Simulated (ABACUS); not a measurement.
# LaAs (Fm-3m) in ABACUS: reference runs

Reference runs on LaAs: the cell as given and a disturbed copy.

Everything below comes from runs of ABACUS 3.10.1. Logs are shortened: lines on timing, memory, paths and dates and some standing lists are left out, and cuts for length are marked.

## 1. The structure

Symmetry: Fm-3m, No. 225, cubic system. The conventional cell has a = 6.151 Å, b = 6.151 Å, c = 6.151 Å, α = 90.00°, β = 90.00°, γ = 90.00°. Around La (site symmetry m-3m) lie 6 As at 3.08 Å. As (site symmetry m-3m) is surrounded by 6 La at 3.08 Å.

## 2. Single point, PBE

INPUT reads:

```
INPUT_PARAMETERS
suffix              LaAs
calculation         scf
basis_type          pw
pseudo_dir          ./
symmetry            1
dft_functional      pbe
ecutwfc             111
pseudo_rcut         10
nspin               1
nbands              17
ks_solver           dav
smearing_method     fd
smearing_sigma      0.00367493
scf_thr             1e-08
scf_nmax            100
mixing_type         broyden
mixing_beta         0.7
cal_force           1
cal_stress          1
kpar                4
```

STRU reads:

```
ATOMIC_SPECIES
La 138.9055 La.upf
As 74.9216 As.upf

LATTICE_CONSTANT
1.8897261246

LATTICE_VECTORS
0.0000000000 3.0755000000 3.0755000000
3.0755000000 0.0000000000 3.0755000000
3.0755000000 3.0755000000 0.0000000000

ATOMIC_POSITIONS
Direct

La
0.0
1
0.5000000000 0.5000000000 0.5000000000 1 1 1

As
0.0
1
0.0000000000 0.0000000000 0.0000000000 1 1 1
```

KPT reads:

```
K_POINTS
0
Gamma
8 8 8 0 0 0
```

Potentials or basis: PseudoDojo NC SR 0.4.1 PBE standard, plane waves.

Command:

```console
$ OMP_NUM_THREADS=1 mpirun -np 4 abacus > log
```

running log:

```text
ABACUS v3.10.1

               Atomic-orbital Based Ab-initio Computation at UStc

 ------------------------------------------------------------------------------------

 READING GENERAL INFORMATION
                           global_out_dir = OUT.LaAs/
                           global_in_card = INPUT
                               pseudo_dir = ./
                              orbital_dir =
                                    DSIZE = 4
                                    GSIZE = 1

 READING UNITCELL INFORMATION
                                    ntype = 2
                  lattice constant (Bohr) = 1.88973
              lattice constant (Angstrom) = 1

 READING ATOM TYPE 1
                               atom label = La
                      L=0, number of zeta = 1
                      L=1, number of zeta = 1
                      L=2, number of zeta = 1
             number of atom for this type = 1

 READING ATOM TYPE 2
                               atom label = As
                      L=0, number of zeta = 1
                      L=1, number of zeta = 1
                      L=2, number of zeta = 1
             number of atom for this type = 1

                        TOTAL ATOM NUMBER = 2
DIRECT COORDINATES
    atom                   x                   y                   z     mag                  vx                  vy                  vz
taud_La1            0.5000000000        0.5000000000        0.5000000000  0.0000        0.0000000000        0.0000000000        0.0000000000
taud_As1            0.0000000000        0.0000000000        0.0000000000  0.0000        0.0000000000        0.0000000000        0.0000000000

                          Volume (Bohr^3) = 392.621
                             Volume (A^3) = 58.1804

 Lattice vectors: (Cartesian coordinate: in unit of a_0)
                   +0             +3.0755             +3.0755
              +3.0755                  +0             +3.0755
              +3.0755             +3.0755                  +0
 Reciprocal vectors: (Cartesian coordinate: in unit of 2 pi/a_0)
            -0.162575           +0.162575           +0.162575
            +0.162575           -0.162575           +0.162575
            +0.162575           +0.162575           -0.162575
 The esolver type has been set to : ksdft_pw

                PAO radial cut off (Bohr) = 10

 Read in pseudopotential file is La.upf
                     pseudopotential type = NC
          exchange-correlation functional = PBE
                 nonlocal core correction = 1
                        valence electrons = 11
                                     lmax = 3
                           number of zeta = 4
                     number of projectors = 8
                           L of projector = 0
                           L of projector = 0
                           L of projector = 1
                           L of projector = 1
                           L of projector = 2
[... 187 lines left out ...]
 Init Non-Local-Pseudopotential done.

                                     npwx = 7799

 Make real space PAO into reciprocal space.
       max mesh points in Pseudopotential = 1001
     dq(describe PAO in reciprocal space) = 0.01
                                    max q = 1269

 number of pseudo atomic orbitals for La is 4
WARNING: norm of atomic wavefunction # 3 of atomic type La is 0.999607, renormalized
WARNING: norm of atomic wavefunction # 4 of atomic type La is 0.997969, renormalized

 number of pseudo atomic orbitals for As is 3
WARNING: norm of atomic wavefunction # 3 of atomic type As is 0.99996, renormalized

 -------------------------------------------
 SELF-CONSISTENT
 -------------------------------------------
                                 init_chg = atomic

 PW ALGORITHM --------------- ION=   1  ELEC=   1--------------------------------

 Notice: Threshold on eigenvalues was too large.
 hsover_error=0.26 > DRHO=0.0747653
 Origin diag ethr = 0.01
 New diag ethr = 0.000287559

 Density error is 0.0653388803801
                          Error Threshold = 0.000287558700804
----------------------------------------------------------
     Energy           Rydberg                 eV
----------------------------------------------------------
 E_KohnSham     -282.5607574636      -3844.4363327004
 E_Harris       -280.6951019046      -3819.0527865928
 E_Fermi        0.7408149849         10.0793049587
----------------------------------------------------------
[... 63 lines left out ...]
 Density error is 5.43798391932e-09
                          Error Threshold = 1.08459897364e-10
----------------------------------------------------------
     Energy           Rydberg                 eV
----------------------------------------------------------
 E_KohnSham     -282.5770032456      -3844.6573679053
 E_KS(sigma->0) -282.5769313576      -3844.6563898185
 E_Harris       -282.5771285003      -3844.6590720830
 E_band         -19.1961967176       -261.1776552876
 E_one_elec     -127.0731630833      -1728.9190808167
 E_Hartree      76.2472364939        1037.3968730710
 E_xc           -64.3366648867       -875.3452327750
 E_Ewald        -167.4142679935      -2277.7879712110
 E_entropy(-TS) -0.0001437761        -0.0019561736
 E_descf        0.0000000000         0.0000000000
 E_exx          0.0000000000         0.0000000000
 E_Fermi        0.7485116212         10.1840230673
----------------------------------------------------------

 charge density convergence is achieved
 final etot is -3844.6573679 eV
 EFERMI = 10.184023067 eV

 STATE ENERGY(eV) AND OCCUPATIONS    NSPIN == 1
 1/8 kpoint (Cartesian) = 0.0000 0.0000 0.0000 (7799 pws)
       1       -23.8571     0.00390625
       2       -23.8571     0.00390625
       3       -23.8424     0.00390625
       4       -23.8424     0.00390625
       5       -23.8424     0.00390625
       6       -21.8657     0.00390625
[... 9 lines left out ...]
      16        12.7268    3.20069e-25
[... 82 lines left out ...]
       4       -23.8423      0.0234375
       5       -23.8423      0.0234375
       6       -21.8583      0.0234375
[... 9 lines left out ...]
      16        12.2993    9.91912e-21
      17        12.7530    1.13715e-24

[... levels at 2 further k points ...]

------------------------------------------------------------------------------------------
 TOTAL-FORCE (eV/Angstrom)
------------------------------------------------------------------------------------------
                       La1         0.0000000000         0.0000000000         0.0000000000
                       As1         0.0000000000         0.0000000000         0.0000000000
------------------------------------------------------------------------------------------

----------------------------------------------------------------
 TOTAL-STRESS (KBAR)
----------------------------------------------------------------
        13.6981667462        -0.0000000000         0.0000000000
        -0.0000000000        13.6981667462         0.0000000000
        -0.0000000000         0.0000000000        13.6981667462
----------------------------------------------------------------
 TOTAL-PRESSURE: 13.698167 KBAR

 --------------------------------------------
 !FINAL_ETOT_IS -3844.6573679052844454 eV
 --------------------------------------------
```

It took 67 s on 4 MPI ranks of Intel Xeon Platinum 8259CL at 2.50GHz (Skylake/Cascade Lake), shared host; peak memory 0.64 GiB.

Results:

```
Free energy            : -3844.6574 eV
Pressure               : 1.4 GPa
Band gap on the k mesh : none (metal or under the smearing width)
```

The run has no spin-orbit coupling, so splittings on La are missing.

## 3. Single point, PBE (atoms moved at random, drawn with an rms of 0.05 Å)

Changes to INPUT since step 2:

```diff
@@ -20,2 +20,4 @@
 cal_stress          1
-kpar                4
+out_chg             1
+out_pot             2
+out_elf             1
```

Changes to STRU since step 2:

```diff
@@ -18,3 +18,3 @@
 1
-0.5000000000 0.5000000000 0.5000000000 1 1 1
+0.4913660000 0.4936340000 0.5085850000 1 1 1
 
@@ -23,2 +23,2 @@
 1
-0.0000000000 0.0000000000 0.0000000000 1 1 1
+0.0082380000 -0.0048060000 0.0075660000 1 1 1
```

KPT is that of step 2.

Potentials or basis: PseudoDojo NC SR 0.4.1 PBE standard, plane waves.

Command:

```console
$ OMP_NUM_THREADS=1 mpirun -np 4 abacus > log
```

running log:

```text
ABACUS v3.10.1

               Atomic-orbital Based Ab-initio Computation at UStc

 ------------------------------------------------------------------------------------

 READING GENERAL INFORMATION
                           global_out_dir = OUT.LaAs/
                           global_in_card = INPUT
                               pseudo_dir = ./
                              orbital_dir =
                                    DSIZE = 4
                                    GSIZE = 1

 READING UNITCELL INFORMATION
                                    ntype = 2
                  lattice constant (Bohr) = 1.88973
              lattice constant (Angstrom) = 1

 READING ATOM TYPE 1
                               atom label = La
                      L=0, number of zeta = 1
                      L=1, number of zeta = 1
                      L=2, number of zeta = 1
             number of atom for this type = 1

 READING ATOM TYPE 2
                               atom label = As
                      L=0, number of zeta = 1
                      L=1, number of zeta = 1
                      L=2, number of zeta = 1
             number of atom for this type = 1

                        TOTAL ATOM NUMBER = 2
DIRECT COORDINATES
    atom                   x                   y                   z     mag                  vx                  vy                  vz
taud_La1            0.4913660000        0.4936340000        0.5085850000  0.0000        0.0000000000        0.0000000000        0.0000000000
taud_As1            0.0082380000        0.9951940000        0.0075660000  0.0000        0.0000000000        0.0000000000        0.0000000000

                          Volume (Bohr^3) = 392.621
                             Volume (A^3) = 58.1804

 Lattice vectors: (Cartesian coordinate: in unit of a_0)
                   +0             +3.0755             +3.0755
              +3.0755                  +0             +3.0755
              +3.0755             +3.0755                  +0
 Reciprocal vectors: (Cartesian coordinate: in unit of 2 pi/a_0)
            -0.162575           +0.162575           +0.162575
            +0.162575           -0.162575           +0.162575
            +0.162575           +0.162575           -0.162575
 The esolver type has been set to : ksdft_pw

                PAO radial cut off (Bohr) = 10

 Read in pseudopotential file is La.upf
                     pseudopotential type = NC
          exchange-correlation functional = PBE
                 nonlocal core correction = 1
                        valence electrons = 11
                                     lmax = 3
                           number of zeta = 4
                     number of projectors = 8
                           L of projector = 0
                           L of projector = 0
                           L of projector = 1
                           L of projector = 1
                           L of projector = 2
                           L of projector = 2
                           L of projector = 3
                           L of projector = 3
                PAO radial cut off (Bohr) = 10

 Read in pseudopotential file is As.upf
                     pseudopotential type = NC
          exchange-correlation functional = PBE
                 nonlocal core correction = 1
                        valence electrons = 15
                                     lmax = 2
                           number of zeta = 3
                     number of projectors = 6
                           L of projector = 0
                           L of projector = 0
                           L of projector = 1
                           L of projector = 1
                           L of projector = 2
                           L of projector = 2
     initial pseudo atomic orbital number = 19

 SETUP THE ELECTRONS NUMBER
            electron number of element La = 11
      total electron number of element La = 11
            electron number of element As = 15
      total electron number of element As = 15
            AUTOSET number of electrons:  = 26
[... 124 lines left out ...]

           k-point number in this process = 260
       minimum distributed K point number = 260
[... stars of the k points ...]

[... K-POINTS CARTESIAN COORDINATES: 260 rows ...]

[... K-POINTS DIRECT COORDINATES: 260 rows ...]

 SETUP PLANE WAVES FOR WAVE FUNCTIONS
     energy cutoff for wavefunc (unit:Ry) = 111
              fft grid for wave functions = [ 60, 60, 60 ]
                    number of plane waves = 9505
                         number of sticks = 595

 PARALLEL PW FOR WAVE FUNCTIONS
     PROC   COLUMNS(POT)             PW
        1            148           2377
        2            151           2376
        3            148           2376
        4            148           2376
 --------------- sum -------------------
        4            595           9505

 SETUP NONLOCAL PSEUDOPOTENTIALS IN PLANE WAVE BASIS
 La non-local projectors:
 projector 1 L=0
 projector 2 L=0
 projector 3 L=1
 projector 4 L=1
 projector 5 L=2
 projector 6 L=2
 projector 7 L=3
 projector 8 L=3
 As non-local projectors:
 projector 1 L=0
 projector 2 L=0
 projector 3 L=1
 projector 4 L=1
 projector 5 L=2
 projector 6 L=2
      TOTAL NUMBER OF NONLOCAL PROJECTORS = 50

 Init Non-Local PseudoPotential table :
 Init Non-Local-Pseudopotential done.

                                     npwx = 1966

 Make real space PAO into reciprocal space.
       max mesh points in Pseudopotential = 1001
     dq(describe PAO in reciprocal space) = 0.01
                                    max q = 1269

 number of pseudo atomic orbitals for La is 4
WARNING: norm of atomic wavefunction # 3 of atomic type La is 0.999607, renormalized
WARNING: norm of atomic wavefunction # 4 of atomic type La is 0.997969, renormalized

 number of pseudo atomic orbitals for As is 3
WARNING: norm of atomic wavefunction # 3 of atomic type As is 0.99996, renormalized

 -------------------------------------------
 SELF-CONSISTENT
 -------------------------------------------
                                 init_chg = atomic

 PW ALGORITHM --------------- ION=   1  ELEC=   1--------------------------------
 Notice: Threshold on eigenvalues was too large.
 hsover_error=0.26 > DRHO=0.0750954
 Origin diag ethr = 0.01
 New diag ethr = 0.000288829

 Density error is 0.0661851190236
                          Error Threshold = 0.00028882859233
----------------------------------------------------------
     Energy           Rydberg                 eV
----------------------------------------------------------
 E_KohnSham     -282.5599876763      -3844.4258592068
 E_Harris       -280.6789405614      -3818.8329002390
 E_Fermi        0.7342797400         9.9903883904
----------------------------------------------------------
[... 63 lines left out ...]
 Density error is 4.03081377916e-09
                          Error Threshold = 1.49479593835e-10
----------------------------------------------------------
     Energy           Rydberg                 eV
----------------------------------------------------------
 E_KohnSham     -282.5764463647      -3844.6497911514
 E_KS(sigma->0) -282.5763863212      -3844.6489742177
 E_Harris       -282.5761116463      -3844.6452370734
 E_band         -19.1964676132       -261.1813410114
 E_one_elec     -127.1416644984      -1729.8510903823
 E_Hartree      76.2827063634        1037.8794654030
 E_xc           -64.3382471654       -875.3667607822
 E_Ewald        -167.3791209773      -2277.3097715225
 E_entropy(-TS) -0.0001200870        -0.0016338673
 E_descf        0.0000000000         0.0000000000
 E_exx          0.0000000000         0.0000000000
 E_Fermi        0.7519211053         10.2304114781
----------------------------------------------------------

 charge density convergence is achieved
 final etot is -3844.6497912 eV
 EFERMI = 10.230411478 eV
The vacuum level is 7.9517162752 eV

 STATE ENERGY(eV) AND OCCUPATIONS    NSPIN == 1
 1/260 kpoint (Cartesian) = 0.0000 0.0000 0.0000 (1948 pws)
       1       -23.8576     0.00390625
       2       -23.8568     0.00390625
       3       -23.8434     0.00390625
       4       -23.8421     0.00390625
       5       -23.8420     0.00390625
       6       -21.8643     0.00390625
[... 9 lines left out ...]
      16        11.8717    2.16514e-17
[... 82 lines left out ...]
       4       -23.8420     0.00781250
       5       -23.8420     0.00781250
       6       -21.8588     0.00781250
[... 9 lines left out ...]
      16        12.0472    1.29619e-18
      17        12.7420    1.19454e-24

[... levels at 254 further k points ...]

------------------------------------------------------------------------------------------
 TOTAL-FORCE (eV/Angstrom)
------------------------------------------------------------------------------------------
                       La1         0.0045680997         0.1350178563         0.1577392380
                       As1        -0.0045680997        -0.1350178563        -0.1577392380
------------------------------------------------------------------------------------------

----------------------------------------------------------------
 TOTAL-STRESS (KBAR)
----------------------------------------------------------------
        13.1189427438        -0.0218260714        -0.0259798710
        -0.0218260714        15.0392679617        -0.7456206206
        -0.0259798710        -0.7456206206        15.6903140725
----------------------------------------------------------------
 TOTAL-PRESSURE: 14.616175 KBAR

 --------------------------------------------
 !FINAL_ETOT_IS -3844.6497911513606596 eV
 --------------------------------------------
```

Wall time 9.4 min (4 MPI ranks of Intel Xeon Platinum 8259CL at 2.50GHz (Skylake/Cascade Lake), shared host); peak memory 0.96 GiB.

What came out:

```yaml
Free_energy: -3844.6498 eV
Pressure: 1.5 GPa
Largest_force: 0.208 eV/Å
Band_gap_on_the_k_mesh: none (metal or under the smearing width)
```

Forces in eV/Å, atoms in the order of the input:
```
La   0.005  0.135  0.158
As  -0.005 -0.135 -0.158
```

Stress tensor (GPa, compression positive):
```
 1.31  0.00  0.00
 0.00  1.50 -0.07
 0.00 -0.07  1.57
```

Spin-orbit coupling is left out, which matters for the levels of La.
